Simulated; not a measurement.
The system is CaCl2 (Hydrophilite).

```
Ca Cl
1.0
     6.24000    0.00000    0.00000
     0.00000    6.43000    0.00000
     0.00000    0.00000    4.20000
Ca Cl
2 4
Direct
  0.50000 0.50000 0.50000
  0.00000 0.00000 0.00000
  0.22500 0.82500 0.50000
  0.77500 0.17500 0.50000
  0.72500 0.67500 0.00000
  0.27500 0.32500 0.00000
```

Base run:

* Program: an electronic-structure code
* Functional: r2SCAN
* Potentials or basis: all-electron LAPW, scalar-relativistic
* Cutoff: 178 eV
* Density cutoff: 712 eV
* Basis error allowed: 0.002 eV/atom
* k mesh: 5 × 4 × 6
* Occupations: fermi-dirac, width 0.05 eV
* Spin: no spin polarisation

Its results: band gap on the k mesh 5.97 eV, direct; pressure 0.0 GPa; largest force 0.173 eV/Å.

The run is repeated on the same cell with these changes: functional from r2SCAN to PBEsol. What comes out?

Band gap on the k mesh 5.29 eV, direct; pressure -0.9 GPa; largest force 0.197 eV/Å.

r2SCAN gives the wider gap, since meta-GGAs in the generalised Kohn-Sham scheme recover part of the derivative discontinuity.

Not every run made on this cell is shown here.

Wall-clock times with 6 atoms in the input: PBEsol band structure, 8.1 s; r2SCAN band structure, 8.9 s. They ran on 4 threads of Intel Xeon 6975P-C (Granite Rapids). Each time covers all that its run computed. The hosts were shared with other jobs. The program was a development build.
